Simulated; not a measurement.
# P (Cmce): notebook

Aim: see how the results for P move with the level of theory and the settings. Levels: PBE, revPBE+D3(BJ). Tasks: single point, relaxation of cell and atoms.

Everything below comes from runs of the program. Logs are shortened: lines on timing, memory, paths and dates and some standing lists are left out, and cuts for length are marked.

### 1 Starting point

The structure is orthorhombic, space group Cmce (No. 64). The conventional cell has a = 3.295 Å, b = 10.930 Å, c = 4.544 Å, α = 90.00°, β = 90.00°, γ = 90.00°. P (site symmetry m) has 3 P at 2.20 to 2.25 Å as nearest neighbours.

### 2 Single point, PBE

input.yaml reads:

```yaml
crystal:
  lattice:
    - [1.6477431241, -5.4650377251, 0.0]
    - [1.6477431241, 5.4650377251, 0.0]
    - [0.0, 0.0, 4.54363559]
  atoms:
    - { symbol: P, position: [0.90414313, 0.09585687, 0.58881517] }
    - { symbol: P, position: [0.09585687, 0.90414313, 0.41118483] }
    - { symbol: P, position: [0.59585687, 0.40414313, 0.08881517] }
    - { symbol: P, position: [0.40414313, 0.59585687, 0.91118483] }
hamiltonian:
  xc: pbe
  pseudopotentials: { kind: paw }
kpoints:
  mp_grid: { grid: [8, 8, 6] }
scf:
  occupations: { method: gaussian, width: 0.03 }
output:
  forces: true
  stress: true
  eigenvalues: true
  write_density: true
  write_potential: true
  elf: true
  volumetric_format: npy
```

Potentials or basis: built-in PAW.

Command:

```sh
$ dft run input.yaml --threads 2 --pin off --max-ram 5632MiB --backend cpu --events-out ev --progress --plain --runs-dir out
```

The program printed:

```text
Warning: RAYON_NUM_THREADS=2 ignored (pool sized by the plan → 2); use --threads N
Engine: dft, x86_64-unknown-linux-gnu
Pseudopotentials: kind: paw
Pseudopotential: P, paw, valence charge 5, recommended cutoff 420 eV (normal), P.paw
Functional definition: PBE
  parameter kappa = 0.804
  parameter beta = 0.06672455060314922
  exchange = pbe_x(kappa = kappa, mu = beta*pi^2/3)
  correlation = pbe_c(beta = beta)
Crystal: 4 atoms, lattice volume = 81.831 Å³
Basis set: ecut = 420 eV, 1649 PW (Γ), exchange–correlation on 80×80×64 points (8 copies of the dense FFT grid, shifted against one another)
Bands: 14, of which v1, the nominal top of the filled ones, is band 10 counted from 1 (9 counted from 0)
Symmetry: 8 space group operations
Space group: Cmce (ITA 64), of the structure as read, at distance tolerance 4.3e-5 Å
k-points: 84 of 384
Non-local potential: P, projectors of the file, l = 0: 2, l = 1: 2, l = 2: 2
PAW form: soft (Blöchl's): semilocal exchange-correlation on the pseudo side does not see the compensation charge
PAW one-centre angular grid: P, 110 points (default); XC on 64 Gauss nodes
Initial density: superposition of atomic densities (neutral atoms: chi_scale 0, normalization atom), corrected by the library's trained network
Initial wavefunctions: pseudopotential atomic-orbital guess
Functional: x = pbe(κ = 0.804, μ = 0.2195149727645171), c = pbe(β = 0.06672455060314922)
SCF iter   1: F=—  HF=-3022.675325 eV  |F-HF|=—  |Δ(HF+E_count)|=         —  Δρ=1.99e-3  dr2=2.49e-3  ethr=1.77e-3  ⟨swp⟩=7.8  Hψ=8815  notcnv=0
preconditioner: auto → none  [insulator: Δε(μ)=0.094 eV  Ē_g=8.914 eV  σ=0.030 eV  W_gap=0.97  n_scr=12 (ndim 8)  ℏωp=18.4 eV  f_vac=0.000  D(μ)=0.02/eV (n_scr^D=0)  ε∞_Penn≈5.2]
SCF iter   2: F=—  HF=-3022.674724 eV  |F-HF|=—  |Δ(HF+E_count)|=   6.01e-4  Δρ=8.90e-4  dr2=4.24e-4  ethr=1.25e-5  ⟨swp⟩=3.1  Hψ=3258  notcnv=0
SCF iter   3: F=—  HF=-3022.674739 eV  |F-HF|=—  |Δ(HF+E_count)|=   1.55e-5  Δρ=4.18e-4  dr2=9.17e-5  ethr=2.12e-6  ⟨swp⟩=2.0  Hψ=1746  notcnv=0
SCF iter   4: F=—  HF=-3022.674767 eV  |F-HF|=—  |Δ(HF+E_count)|=   2.80e-5  Δρ=1.51e-4  dr2=1.83e-5  ethr=4.59e-7  ⟨swp⟩=3.0  Hψ=2562  notcnv=0
SCF iter   5: F=—  HF=-3022.674771 eV  |F-HF|=—  |Δ(HF+E_count)|=   3.62e-6  Δρ=3.35e-5  dr2=8.30e-7  ethr=9.15e-8  ⟨swp⟩=2.0  Hψ=1775  notcnv=0
SCF iter   6: F=—  HF=-3022.674771 eV  |F-HF|=—  |Δ(HF+E_count)|=   4.07e-7  Δρ=8.27e-6  dr2=1.30e-7  ethr=4.15e-9  ⟨swp⟩=3.1  Hψ=2159  notcnv=0
SCF iter   7: F=-3022.674771 eV  HF=-3022.674771 eV  |F-HF|=1.33e-8  |Δ(HF+E_count)|=   3.47e-8  Δρ=3.11e-6  dr2=1.75e-8  ethr=5.00e-10  ⟨swp⟩=11.2  Hψ=9245  notcnv=0
SCF 1 converged in 7 iterations: F = -3022.674771 eV  dr2 = 1.75e-8
SCF converged after 7 iterations
Free energy (F): -3022.674771 eV
Harris-Foulkes:  -3022.674771 eV  (|F-HF|=1.33e-8)
Internal energy: -3022.674764 eV  (E = F + TS)
E sigma→0 (E₀):  -3022.674768 eV
Entropy (-TS):   -0.000007 eV (-0.002 meV/atom)
Fermi energy:    6.919077 eV
--- Per-component energies (eV) ---
  E_band       = 0.161828
  E_kinetic    = 280.656058
  E_local      = -342.557070  (includes V_loc(G=0)·N_el)
  E_nonlocal   = 135.756042
  E_hartree    = 99.251341
  E_xc         = -245.231369
  E_vxc        = -242.049145  (∫ρ·V_xc dr)
  E_paw        = -2277.361882  (= ΣΔE_a)
  E_vpaw       = -30.145331  (= ΣTr[D̂ρ^β])
  E_aug_tail   = 0.000013  (compensation charges beyond the density's cutoff)
  E_ewald      = -673.187896
  E_smearing   = -0.000007  (= −TS)
  E_closure    = 0.000000  (closes the sum)
  Σ components = -3022.674771   (vs F -3022.674771, Δ=0.00e0)
--- Forces (eV/Å), atoms counted from 1 ---
  atom   1  P      0.00000000     0.16643513    -0.29304415
  atom   2  P     -0.00000000    -0.16643513     0.29304415
  atom   3  P      0.00000000    -0.16643513    -0.29304415
  atom   4  P     -0.00000000     0.16643513     0.29304415
  max |Σ_I F_I| component: 2.78e-17 eV/Å
--- Stress (GPa, compression-positive) ---
        1.852275      -0.000000      -0.000000
       -0.000000       1.951896      -0.000000
       -0.000000      -0.000000       2.224711
  P = ⅓ Tr σ = 2.0096 GPa (20.096 kbar)
--- Band table (eV; the first three rows and the last of 84) ---
  k-point 0: bands = ["-8.9871", "-6.2415", "-2.9575", "0.0726", "1.9140", "1.9622", "2.7649", "4.0656", "4.2594", "5.6441", "7.4130", "7.8403", "8.7162", "9.6530"]
  k-point 1: bands = ["-8.8455", "-6.4736", "-2.9323", "-0.2063", "1.5943", "2.5112", "2.8682", "4.1818", "4.7615", "4.8705", "7.8776", "8.4883", "8.4939", "9.5118"]
  k-point 2: bands = ["-8.4350", "-7.0787", "-2.6563", "-1.0749", "1.7508", "3.1557", "3.4978", "3.8073", "3.9359", "5.7843", "8.0754", "8.2136", "9.4165", "9.9667"]
  k-point 83: bands = ["-7.7487", "-7.7487", "-2.4972", "-2.4972", "3.5287", "3.5287", "4.0647", "4.0647", "4.8713", "4.8713", "8.2342", "8.2342", "9.4160", "9.4160"]
```

Run time: 7.8 s. Hardware: 2 threads of Intel Xeon at 2.50GHz (Skylake/Cascade Lake), shared host; peak memory 0.42 GiB.

What came out:

```yaml
Free_energy: -3022.6748 eV
Pressure: 2.0 GPa
Largest_force: 0.337 eV/Å
Band_gap_on_the_k_mesh: 0.10 eV, direct
```

Forces on the atoms (eV/Å):
```
P    0.000  0.166 -0.293
P    0.000 -0.166  0.293
P    0.000 -0.166 -0.293
P    0.000  0.166  0.293
```

### 3 Relaxation of cell and atoms, revPBE+D3(BJ)

input.yaml: that of step 2 with these lines changed.

```diff
@@ -11,4 +11,5 @@
 hamiltonian:
-  xc: pbe
+  xc: revpbe
   pseudopotentials: { kind: paw }
+  dispersion: d3bj
 kpoints:
@@ -16,3 +17,3 @@
 scf:
-  occupations: { method: gaussian, width: 0.03 }
+  occupations: { method: fermi_dirac, width: 0.05 }
 output:
@@ -20,3 +21,2 @@
   stress: true
-  eigenvalues: true
   write_density: true
@@ -25 +25,5 @@
   volumetric_format: npy
+relax:
+  f_tol: 0.01
+  max_steps: 40
+  cell: { stress_tol: 0.05 }
```

Potentials or basis: built-in PAW.

Command:

```sh
$ dft run input.yaml --threads 2 --pin off --max-ram 5632MiB --backend cpu --events-out ev --progress --plain --runs-dir out
```

Wall time 54 s (2 threads of Intel Xeon at 2.50GHz (Skylake/Cascade Lake), shared host); peak memory 0.45 GiB.

The run converged. Its results:

- Free energy: -3035.0524 eV
- Relaxed volume: 15.75 Å³/atom
- Relaxed cell: a = 5.226 Å, b = 5.226 Å, c = 3.803 Å, α = 90.00°, β = 90.00°, γ = 142.65°
- Space group after relaxing (to 0.05 Å): Cmce (No. 64)
- Energy gained by relaxing: 90.3 meV/atom
- Ionic steps: 8
- Pressure after relaxing: 0.0 GPa
- Band gap on the k mesh: none (metal or under the smearing width)

Forces in eV/Å, atoms in the order of the input:
```
P    0.000  0.002  0.001
P    0.000 -0.002 -0.001
P    0.000 -0.002  0.001
P    0.000  0.002 -0.001
```

The path:
| step | energy change (eV) | largest force (eV/Å) | volume (Å³) |
| --- | --- | --- | --- |
| 1 | 0.0000 | 0.3990 | 81.83 |
| 2 | -0.1939 | 0.1327 | 73.18 |
| 3 | -0.3024 | 0.1773 | 67.35 |
| 4 | -0.3428 | 0.1874 | 64.53 |
| 5 | -0.3598 | 0.0606 | 63.71 |
| 6 | -0.3620 | 0.0152 | 63.05 |
| 7 | -0.3620 | 0.0024 | 63.02 |
| 8 | -0.3612 | 0.0026 | 63.02 |

Final structure:
```cif
data_structure
_symmetry_space_group_name_H-M 'P 1'
_symmetry_Int_Tables_number 1
_cell_length_a 5.2262
_cell_length_b 5.2262
_cell_length_c 3.8032
_cell_angle_alpha 90.000
_cell_angle_beta 90.000
_cell_angle_gamma 142.652
_cell_volume 63.02
loop_
_atom_site_label
_atom_site_type_symbol
_atom_site_fract_x
_atom_site_fract_y
_atom_site_fract_z
_atom_site_occupancy
P1 P 0.88880 0.11120 0.55562 1
P2 P 0.11120 0.88880 0.44438 1
P3 P 0.61120 0.38880 0.05562 1
P4 P 0.38880 0.61120 0.94438 1
```

Levels at points of the mesh, in eV from the Fermi level:
| k point | band 7 | band 8 | band 9 | band 10 | band 11 | band 12 | band 13 | band 14 |
| --- | --- | --- | --- | --- | --- | --- | --- | --- |
| (0.00, 0.00, 0.00) | -3.54 | -3.17 | -2.84 | -1.20 | 1.31 | 1.79 | 1.83 | 4.23 |
| (0.00, 0.00, -0.50) | -3.12 | -3.12 | -0.45 | -0.45 | 1.24 | 1.24 | 1.36 | 1.36 |
| (0.00, -0.50, 0.00) | -2.90 | -2.90 | -2.51 | -2.51 | 0.36 | 0.36 | 1.39 | 1.39 |
| (0.00, -0.50, -0.50) | -6.23 | -6.23 | -2.46 | -2.46 | 1.35 | 1.35 | 6.21 | 6.21 |
| (-0.50, -0.50, 0.00) | -4.56 | -2.47 | -2.30 | -1.12 | 0.04 | 0.99 | 2.65 | 3.80 |
| (-0.50, -0.50, -0.50) | -2.39 | -2.39 | -0.90 | -0.90 | 0.97 | 0.97 | 2.05 | 2.05 |

Caveat: the volume moved by over 15 %; the plane-wave basis is chosen anew once the cell has moved, so the energies of steps on either side of that aren't comparable; pairwise dispersion overbinds metals, which lowers pressure and volume; the PAW data sets come from PBE, with cores solved anew for the run's functional, which leaves a small shift of forces and pressure.
